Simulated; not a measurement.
Set up this calculation, as the native input.

```
Task                : band structure
Functional          : r2SCAN
Potentials or basis : all-electron LAPW, scalar-relativistic
Cutoff              : 355 eV (chosen from the basis error)
Basis error allowed : 0.002 eV/atom
k mesh              : 11 × 11 × 6
Occupations         : fermi-dirac, width 0.05 eV
Spin                : collinear spin, ferromagnetic start
Starting moments    : [3.0, 3.0, 0.0] μB
```

The system is Cr2C.

```
Cr C
1.0
     2.81554    0.00000    0.00000
    -1.40777    2.43833    0.00000
     0.00000    0.00000    4.23092
Cr C
2 1
Direct
  0.33333 0.66667 0.75329
  0.66667 0.33333 0.24671
  0.00000 0.00000 0.50000
```

The cell comes from a database or a generator and needn't be the stable form of this composition.

One way to write it, as run:

input.yaml

```yaml
crystal:
  lattice:
    - [2.815536182, 0.0, 0.0]
    - [-1.407768091, 2.4383258589, 0.0]
    - [0.0, 0.0, 4.23091597]
  atoms:
    - { symbol: Cr, position: [0.3333333333, 0.6666666667, 0.7532927], spin: 3.0 }
    - { symbol: Cr, position: [0.6666666667, 0.3333333333, 0.2467073], spin: 3.0 }
    - { symbol: C, position: [0.0, 0.0, 0.5] }
kpoints:
  mp_grid: { grid: [11, 11, 6] }
  band_path:
    path:
      - [0.0, 0.0, 0.0]
      - [0.5, 0.0, 0.0]
      - [0.3333333333, 0.3333333333, 0.0]
      - [0.0, 0.0, 0.0]
      - [0.0, 0.0, 0.5]
      - [0.5, 0.0, 0.5]
      - [0.3333333333, 0.3333333333, 0.5]
      - [0.0, 0.0, 0.5]
    npoints: 8
scf:
  occupations: { method: fermi_dirac, width: 0.05 }
hamiltonian:
  xc: r2scan
  pseudopotentials: { kind: all_electron, lapw: { basis_error: 0.002 } }
magnetization:
  spin_polarized: true
output:
  forces: true
  stress: true
  eigenvalues: true
```

Potentials or basis: all-electron LAPW, scalar-relativistic.

Command:

```sh
$ dft run input.yaml --threads 4 --pin off --max-ram 12288MiB --backend cpu --events-out ev --progress --plain --runs-dir out
```

Results of the run:

The pressure is 7.4 GPa. The largest force is 0.208 eV/Å. The band gap along the path is none (metal or under the smearing width), the net moment is 0.00 μB per cell and the absolute moment is 2.52 μB per cell. The site moments are Cr +1.14, -1.14; C -0.00 μB.

Caveat: the starting moments weren't kept.

Wall time 2.1 min on 4 threads of Arm Neoverse V2, with other jobs on the host, peak memory 0.9 GiB.
